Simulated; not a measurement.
# HfTiMo4: do energies and stresses tell the same story?

Theory: DFT PBE, scalar-relativistic, plane waves, PAW.

Cutoff 420 eV; k points 8×8×8 on the computed 6-atom cell (Γ-centred); Gaussian smearing, width 0.10 eV; no spin polarisation.

Relaxed cell: F-43m, a = 7.494 Å, b = 7.494 Å, c = 7.494 Å, α = 90.00°, β = 90.00°, γ = 90.00°, 6 atoms in the primitive cell. Whether it is the stable form of this composition wasn't checked.

Energies at zero smearing and pressures from the stress tensor, at volumes with shape and atoms relaxed:
| V (Å³/atom) | E − E(first) (meV/atom) | P (GPa) |
| --- | --- | --- |
| 15.429 | 0.00 | 32.24 |
| 15.955 | -88.98 | 22.23 |
| 16.481 | -147.47 | 13.66 |
| 17.007 | -179.84 | 6.30 |
| 17.533 | -189.78 | -0.03 |
| 18.059 | -180.38 | -5.47 |
| 18.585 | -154.38 | -10.13 |
| 19.286 | -98.02 | -15.32 |

Check P = −dE/dV between neighbouring volumes, and get the bulk modulus from the pressures alone.

With 1 eV/Å³ = 160.2 GPa:
```tsv
middle V (Å³/atom)	−ΔE/ΔV (GPa)	mean P (GPa)
15.692	27.104	27.236
16.218	17.815	17.947
16.744	9.861	9.979
17.270	3.027	3.133
17.796	-2.863	-2.752
18.322	-7.919	-7.803
18.936	-12.875	-12.728
```

The two differ by 0.15 GPa at most. The mean of two end pressures misses the average over a step by about ΔV² P″/12, up to 0.13 GPa here; with that taken off 0.06 GPa remains. The stress is the derivative of the free energy, not of the energy at zero smearing, and with free energies 0.01 GPa remains. Around V = 17.533 Å³/atom, the two neighbours give B = −V ΔP/ΔV = 17.533 × 11.77 / 1.052 = 196.2 GPa, against B0 = 195.6 GPa from the Birch–Murnaghan fit of the energies.

Spin–orbit coupling is left out, which can shift energies with elements as heavy as these.

Cost: 9 runs of about 7.6 core-minutes in all, on Arm Neoverse V1 (shared hosts).